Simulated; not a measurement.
**TiO2 (I4_1/amd): calculation of the dielectric tensor and Born charges, by script**

How polarisable is TiO2 (I4_1/amd), and how large are its Born charges? The task is a calculation of the dielectric tensor and Born charges, for TiO2 (I4_1/amd).

Program: an electronic-structure code through its Python package. Level of theory: DFT PBE, plane waves, PAW. These are calculated values, not measurements.

## (1) The system

The structure is tetragonal, space group I4_1/amd (No. 141). The conventional cell has a = 3.784 Å, b = 3.784 Å, c = 9.515 Å, α = 90.00°, β = 90.00°, γ = 90.00°. Ti (site symmetry -4m2) has 6 O at 1.93 to 1.98 Å as nearest neighbours. O (site symmetry 2mm) is surrounded by 3 Ti at 1.93 to 1.98 Å.

No structure file is read: the coordinates are typed or built in the script.

## (2) Script

Input file eps_tio2.py:

```python
# -*- coding: utf-8 -*-
"""High-frequency dielectric tensor and Born charges of TiO2."""

import dft
import numpy as np

vectors = np.array([
    [-1.8921, 1.8921, 4.7573],
    [1.8921, -1.8921, 4.7573],
    [1.8921, 1.8921, -4.7573],
])
crystal = (
    dft.Lattice.of(vectors)
    .atom("Ti", [0.0, 0.0, 0.0])
    .atom("Ti", [0.75, 0.25, 0.5])
    .atom("O", [0.2081, 0.2081, 0.0])
    .atom("O", [0.9581, 0.4581, 0.5])
    .atom("O", [0.5419, 0.0419, 0.5])
    .atom("O", [0.7919, 0.7919, 0.0])
)

# an insulator: whole occupations
job = (
    crystal.calculation()
    .functional("pbe")
    .basis(420)  # cutoff of the orbital basis
    .kpoints(8, 8, 8)
    .occupations("fixed")  # no smearing
    .dielectric()
)
result = job.run(threads=1)
response = result.dielectric
eps = np.asarray(response.eps_inf)

values = np.linalg.eigvalsh(eps)
print("principal values of eps_inf:", np.round(values, 3))
print("refractive indices:", np.round(np.sqrt(values), 3))
for site, z in zip(result.lattice.sites, response.zstar_e):
    print(f"{site.symbol:2s} Z* trace/3 = {np.trace(z) / 3:+.3f} e")
print(f"charge neutrality missed by {response.zstar_sum_residual_pre_e:.4f} e before the sum rule")
```

## (3) The calls as engine input

The engine receives this input:

```yaml
crystal:
  lattice:
    - [-1.8921, 1.8921, 4.7573]
    - [1.8921, -1.8921, 4.7573]
    - [1.8921, 1.8921, -4.7573]
  atoms:
    - { symbol: Ti, position: [0.0, 0.0, 0.0] }
    - { symbol: Ti, position: [0.75, 0.25, 0.5] }
    - { symbol: O, position: [0.2081, 0.2081, 0.0] }
    - { symbol: O, position: [0.9581, 0.4581, 0.5] }
    - { symbol: O, position: [0.5419, 0.0419, 0.5] }
    - { symbol: O, position: [0.7919, 0.7919, 0.0] }
basis:
  ecutwfc: 420.0
kpoints:
  mp_grid:
    grid: [8, 8, 8]
hamiltonian:
  xc: pbe
scf:
  occupations:
    method: fixed
dielectric: {}
```

## (4) Launch

On the command line:

```console
> python eps_tio2.py
```

**Question.** What results will this script give? Wanted: free energy; gap on the mesh; electronic dielectric constant; largest mean Born charge.

**Answer**, as computed:

```
                      quantity                               value
                   free energy  -7277.4708 eV (-1212.9118 eV/atom)
               gap on the mesh                             2.16 eV
electronic dielectric constant                        6.25 to 6.79
      largest mean Born charge                       +6.29 e on Ti
```

The mean electronic dielectric constant of 6.61 means a refractive index near 2.57 below the gap, with birefringence. The ions' share of the static constant isn't in it. On the mesh the gap is 2.16 eV; the true edges may lie between its points. Measured gap of TiO2: 3.79 eV (an exciton energy, a little under the gap; 20 K; “Strongly bound excitons in anatase TiO2 single crystals and nanoparticles”, 2016, arxiv:1601.01244). This calculation gives 2.16 eV (-42.9 %). 2 values of this kind are on record (3.17 to 3.79 eV); this one was drawn at random. Semilocal functionals underestimate gaps, which is the main cause of such a shortfall; excitons and temperature, left out, lower measured gaps and so can't explain it. Reading the output:
- No spin polarisation was allowed.
- The Fermi level of a run with fixed occupations marks the highest occupied state on its mesh, not mid-gap.
- Averages over directions belong to no single polarisation, least of all in layered crystals.
- Pressure is positive in compression.
- This is the electronic (clamped-ion) response; a semilocal gap that is too small tends to raise it. The typed mesh is that of the SCF; the response is solved on denser meshes that the run picks.

**Sources of the measured values.**

**Q: What are the cell and the bond lengths?**

A: Anatase is tetragonal, space group I4₁/amd, with compiled cell edges a = 3.7842 Å and c = 9.5146 Å [6]. A compiled EXAFS result, taken at the Ti K edge, puts the six nearest oxygens at an average of 1.97 Å from titanium [7]; the shell in fact consists of four shorter and two slightly longer bonds. The handbook density of 3.84 g/cm³ [8] is a little over 1% below what this cell implies for stoichiometric TiO₂. The density therefore suits a rough check only.

**Q: Where does direct optical absorption set in?**

A: Ellipsometry at 20 K on an undoped single crystal shows a sharp peak at 3.79 eV for light polarized perpendicular to c, with an Urbach tail below it, and a broader feature at 4.61 eV [5]. For light polarized along c the peak is at 4.13 eV [5]. The 3.79 and 4.13 eV peaks stay in place in a crystal n-doped to 2 × 10¹⁹ cm⁻³ [5]. The source reports strongly bound excitons in anatase [5], so the 3.79 eV peak is not the direct quasiparticle gap, which lies higher by roughly 0.2 eV. The smallest gap is indirect and lies below the peak.

**Q: Where are the Raman lines?**

A: In a commercial powder with crystallites of about 200 nm, excited at 514.5 nm, the Eg modes are at 143.0 (at 298 K), 197.8 and 638.4 cm⁻¹, and the lower B1g mode is at 394.8 cm⁻¹, all at room temperature and within ±0.6 cm⁻¹ [2]. A single position, 516.1 cm⁻¹, is given for both A1g and the upper B1g mode [2], so it cannot test the splitting between them.

**Q: How do the infrared modes respond to strain?**

A: Single-crystal values quoted from earlier work put the two transverse Eu modes at 262.0 and 435 cm⁻¹, and the A2u mode at 367 cm⁻¹ [9]. Epitaxial films on (110) NdGaO₃, stretched in the plane and compressed along c, have lower Eu frequencies at room temperature. In a 20 nm film strained by 1.67% along a and 1.44% along b, the lower mode is at 242.7 or 244.6 cm⁻¹, depending on polarization, and the upper one at 425.8 or 424.9 cm⁻¹ [9]. In films of 80 and 100 nm, with strains of 0.8% or less, the lower mode lies between 252.8 and 257.3 cm⁻¹ [9]. The source regards the shifts in these two films as equal within error, and argues from the small Eu shifts that a dramatic softening of the A2u mode is unlikely [9].

**Q: What is its thermochemistry at room temperature?**

A: Compiled values give an enthalpy of formation from the elements of −224.6 kcal/mol at 298.15 K [1], a standard entropy of 49.9 J/(mol K) at 298 K [3] and a heat capacity Cp of 55.3 J/(mol K) at 298.15 K [4]. The enthalpy is too coarse a test for the energy difference between anatase and rutile, which is only a few kJ/mol.

Sources

[1] a printed reference work, on thermochemical properties of inorganic elements and compounds
[2] "Contactless Temperature Sensing at the Microscale Based on Titanium Dioxide Raman Thermometry" (2021, doi:10.3390/bios11040102)
[3] a printed reference work, on thermochemistry of titanium hydride, halides, oxides, carbide, nitride
[4] a printed reference work, on heat capacities of inorganic compounds
[5] "Strongly bound excitons in anatase TiO2 single crystals and nanoparticles" (2016, arXiv:1601.01244)
[6] a printed reference work, on octahedral connectivity and titanium dioxide polymorph structures
[7] a printed reference work, on structure of silica sonogels and aerogels
[8] a printed reference work, on physical properties and thermochemistry of common oxides
[9] "No clear evidence of ferroelectric order in tensile-strained anatase-TiO2 thin films grown on (110) NdGaO3 substrates" (2016, arXiv:1602.02571)

From “Strongly bound excitons in anatase TiO2 single crystals and nanoparticles”, 2016, arxiv:1601.01244, for a bulk crystal of TiO2 at 20 K: band gap 3.79 eV (an exciton energy, a little under the gap).

Timing: two timed runs behind this (inputs of 6 atoms) took 4.9 min of wall time each, on one thread of Arm Neoverse V2. The hosts were shared, so the times are rough. The program was a development build.
